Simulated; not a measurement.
## Cu₃Ge: what symmetry allows forces and stress to be

```
CELL_PARAMETERS angstrom
2.86954 -0.04663 0.00000
-1.47515 2.45976 0.00000
0.00000 0.00000 8.37153
ATOMIC_POSITIONS crystal
Cu 0.08234 0.96621 0.50000
Cu 0.67872 0.38999 0.72100
Cu 0.67872 0.38999 0.27900
Ge 0.89355 0.92048 0.00000
```

These are results of an electronic-structure code, DFT PBE, scalar-relativistic, plane waves, PAW, not measurements.

Cutoff 420 eV; k points 16×16×6 on the computed 4-atom cell (Γ-centred); Gaussian smearing, width 0.10 eV; no spin polarisation.

This distorted cell has space group Pm, with 2 operations.

Question: Without a calculation: in which directions can each atom feel a force?

Answer: A force must be left unchanged by every operation that keeps its atom in place, so it lies in the space that those operations leave fixed. Atoms that the group maps onto each other feel forces of one size.
| atom | site symmetry | operations at the site | equivalent to atom | allowed force (Cartesian) |
| --- | --- | --- | --- | --- |
| Cu1 | m | 2 | 1 | in the plane normal to (0.00, 0.00, 1.00) |
| Cu2 | 1 | 1 | 2 | any direction |
| Cu3 | 1 | 1 | 2 | any direction |
| Ge4 | m | 2 | 4 | in the plane normal to (0.00, 0.00, 1.00) |

That leaves 7 independent force components of 12, tied by 2 conditions that the forces sum to zero, so 5 remain. A relaxation in this cell that keeps the symmetry moves the atoms in these directions alone.

Question: And the stress tensor?

Answer: It must be invariant under the point group, which leaves 4 independent components: yz, xz vanish.

Question: Do the computed values obey this?

Answer: Yes. Forces (eV/Å):
```
Cu1 -0.495  0.459  0.000
Cu2  0.230 -0.287  1.124
Cu3  0.230 -0.287 -1.124
Ge4  0.035  0.115  0.000
```

Stress (GPa, compression positive, xx yy zz yz xz xy): -8.00 -3.11 2.96 0.00 0.00 3.92. The program imposes the same operations on density, forces and stress, so this confirms the analysis and is no independent test of the calculation.

Timing: the PBE single point behind this (4 atoms in its input) took 87 s (wall time) on one thread (processor not recorded). The program was a development build.
